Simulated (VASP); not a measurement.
Runs of VASP 6.6.1 on BP. It takes space group P6_3mc (No. 186, hexagonal). Conventional cell: a = 3.188 Å, b = 3.188 Å, c = 5.290 Å, α = 90.00°, β = 90.00°, γ = 120.00°. Around P (site symmetry 3m) lie 4 B at 1.96 to 1.98 Å. Around B (site symmetry 3m) lie 4 P at 1.96 to 1.98 Å. Measurements of this composition are mostly on another form, of space group No. 216.

```tsv
level	gap on the mesh (eV)	pressure (GPa)	relaxed volume (Å³/atom)
revPBE+D2	1.24	0.0	11.53
revPBE+D4	1.12	0.0	11.14
revPBE	(b)	0.0	(c)
revPBE+D3(BJ)	(a)	0.0	11.25
revPBE+D3	1.26	0.0	11.61
revPBE+dDsC	1.24	0.0	11.38
```

Alike in all rows: task relaxation of cell and atoms; potentials or basis VASP PAW PBE potentials, release 64 (P, B); no spin polarisation; cell relaxed; k mesh 7 × 7 × 4; cutoff (eV) 600; smearing fermi-dirac 0.05 eV.

Estimate the missing entries.

(a) 1.17; (b) 1.29; (c) 11.89.

Caveats: the PAW data sets were made with another functional, which shifts forces and pressure a little; an odd mesh through Γ misses points on the zone boundary, where band edges often lie.

Cost: 6 timed runs behind this (inputs of 4 atoms) needed 21 to 46 s of wall time each (median 29 s), on one MPI rank of AMD EPYC 9R45 (Zen 5). Among them: revPBE+D3 cell relaxation, 21 s; revPBE+D4 cell relaxation, 33 s. Each time covers all that its run computed. The hosts were shared with other jobs, which can slow a run.
